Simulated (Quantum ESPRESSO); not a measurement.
Here is a Quantum ESPRESSO 7.5 calculation.

Contents of pw.in:

```
&CONTROL
  calculation = 'scf'
  prefix = 'pwscf'
  outdir = './tmp'
  pseudo_dir = './pseudo'
  tprnfor = .true.
  tstress = .true.
  disk_io = 'nowf'
/
&SYSTEM
  ibrav = 0
  nat = 5
  ntyp = 3
  ecutwfc = 55
  ecutrho = 440
  nbnd = 31
  occupations = 'smearing'
  smearing = 'fd'
  degauss = 0.00367493
/
&ELECTRONS
  conv_thr = 1d-09
  electron_maxstep = 120
  mixing_beta = 0.5
/
ATOMIC_SPECIES
Pb   207.2000 Pb.pbe-dn-kjpaw_psl.0.2.2.UPF
Ti    47.8670 ti_pbe_v1.4.uspp.F.UPF
O     15.9990 O.pbe-n-kjpaw_psl.0.1.UPF
CELL_PARAMETERS angstrom
   3.9690490000    0.0000000000    0.0000000000
   0.0000000000    3.9690490000    0.0000000000
   0.0000000000    0.0000000000    3.9690490000
ATOMIC_POSITIONS crystal
Pb     0.0000000000    0.0000000000    0.0000000000
Ti     0.5000000000    0.5000000000    0.5000000000
O      0.0000000000    0.5000000000    0.5000000000
O      0.5000000000    0.5000000000    0.0000000000
O      0.5000000000    0.0000000000    0.5000000000
K_POINTS automatic
7 7 7 0 0 0
```

Potentials or basis: SSSP 1.3 efficiency PBE.

Run with:

```bash
$ OMP_NUM_THREADS=1 pw.x -in pw.in > pw.out
```

(1) What does it give for the band gap on the k mesh?

(2) What does it give for the pressure?

Results:

(1) 1.85 eV, indirect (least direct gap 1.86 eV).

(2) -0.5 GPa.

Caveat: spin-orbit coupling is left out, which as a rule narrows the gap of such compounds by several tenths of an eV; an odd mesh through Γ misses points on the zone boundary, where band edges often lie.

Time and hardware: the PBE single point behind this (5 atoms in its input) took 77 s (wall time) on one thread of Arm Neoverse V1. The host was shared, so the time is rough.
